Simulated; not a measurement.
How much do the gradients of Ca3V2O8 depend on the method?

Cell: a Materials Project structure (computed, not necessarily an observed phase), taken as it stands.

Space group C2/m (No. 12); a = 9.5894, b = 5.5216, c = 7.0414 Å, β = 116.47°.

```csv
site,Wyckoff,site symmetry,x,y,z
Ca1,4i,m,0.8063,0.0000,0.4109
Ca3,2a,2/m,0.0000,0.0000,0.0000
V,4i,m,0.5968,0.0000,0.7880
O6,8j,1,0.4834,0.2556,0.6978
O7,4i,m,0.6843,0.0000,0.0564
O8,4i,m,0.2635,0.0000,0.3028
```

One atom of each set is listed; the run and its k-mesh use a cell of 13 atoms with edges of 5.53, 5.53, 7.04 Å.

First run. Level of theory: DFT, PBE, plane waves and PAW, scalar-relativistic, 420 eV cutoff, Γ-centred 5×5×4 k-points, Fermi–Dirac smearing 0.02 eV.

```
site  V_zz (10²¹ V/m²)     η
 Ca1             -6.15  0.02
 Ca3             -5.17  0.02
   V              0.43  0.87
  O6             -1.74  0.40
  O7              1.00  0.05
  O8             -1.73  0.42
```

Second run. The same atoms and settings, except that the functional is r2SCAN and the cutoff is 500 eV.

Task: What does the second run give?

Result: 

| site | V_zz | η | change of V_zz |
| --- | --- | --- | --- |
| Ca1 | -6.34 | 0.02 | -0.19 |
| Ca3 | -5.33 | 0.02 | -0.16 |
| V | 0.42 | 0.86 | -0.01 |
| O6 | -1.90 | 0.53 | -0.16 |
| O7 | 1.16 | 0.05 | +0.16 |
| O8 | -1.88 | 0.55 | -0.15 |

The largest change of V_zz is on Ca1, from -6.15 to -6.34. In per cent, |V_zz| changes by +3 on Ca, +9 to +16 on O (all sites that start above 0.5).

For the second run: The largest force is 0.4 eV/Å, so the atoms aren't at the calculated equilibrium and relaxing them would move these values.

Of two timed runs behind this (inputs of 13 atoms), the shorter needed 29 s of wall time and the longer 82 s, on one thread of Arm Neoverse V1. Launch command: `dft run input.yaml --threads 1 --pin off --max-ram 2560MiB --backend cpu --events-out ev --progress --plain --runs-dir out`. The hosts were shared with other jobs. The program was a development build.
